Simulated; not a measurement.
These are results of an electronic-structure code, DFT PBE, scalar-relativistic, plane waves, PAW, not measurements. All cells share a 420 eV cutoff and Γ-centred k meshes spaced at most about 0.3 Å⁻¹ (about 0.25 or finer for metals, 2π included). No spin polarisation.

All energies are static (0 K, no zero-point motion).

**Question.** Which of these relaxed structures of ZnAs₂ is the lowest in energy?
A. Space group C2/c (No. 15), monoclinic, a = 7.375 Å, b = 7.391 Å, c = 5.535 Å, β = 131.2°. Zn is surrounded by 6 As at 2.70–2.84 Å; As is surrounded by 1 As at 2.49 Å, 1 As at 2.66 Å, 3 Zn at 2.70–2.84 Å and 1 As at 2.85 Å.
B. Space group P4/mmm (No. 123), tetragonal, a = 3.988 Å, c = 3.833 Å. Around Zn lie 8 As at 2.77 Å; As is surrounded by 4 Zn at 2.77 Å and 4 As at 2.82 Å.
C. Space group Fd-3m (No. 227), cubic, a = 7.883 Å. Zn has 12 As at 3.27 Å and 4 Zn at 3.41 Å; As has 6 As at 2.79 Å and 6 Zn at 3.27 Å.
D. Space group R-3m (No. 166), trigonal, a = 3.652 Å, c = 15.470 Å. Zn has 6 As at 2.75 Å and 2 As at 3.39 Å; As has 3 As at 2.66 Å and 3 Zn at 2.75 Å.

**Answer.** A. The next of these, D, lies 87 meV/atom higher. Forms: A C2/c; D cadmium chloride type, R-3m; B P4/mmm; C cubic Laves (C15) type, Fd-3m. Counting As atoms around Zn (those within 1.25 times the shortest such distance or 1.15 times the sum of covalent radii; a plus sign parts nearer from farther groups; the shortest distance is added where it exceeds 1.18 times the sum of covalent radii): A has Zn 6; D has Zn 6+2; B has Zn 8; C has Zn 12 from 3.3 Å. A holds As–As pairs (shortest 2.49 Å) (bonds between like non-metal atoms; other contacts aren't counted). Origin: A, invented, then shaken at random and relaxed again; B, C and D, invented. The lowest form computed isn't among them: it has space group P2_1/c (No. 14), 24.2 Å³/atom, is reached from a Materials Project cell and lies 250 meV/atom below the best shown. Even the lowest of the cells shown lies +0.09 eV/atom against the elements.

The k mesh leaves some 4 meV/atom of noise in the energy of each metallic cell. Cells relaxed within their symmetry can be saddle points. Some candidate types were left out of the draw beforehand, so a known form may be missing.
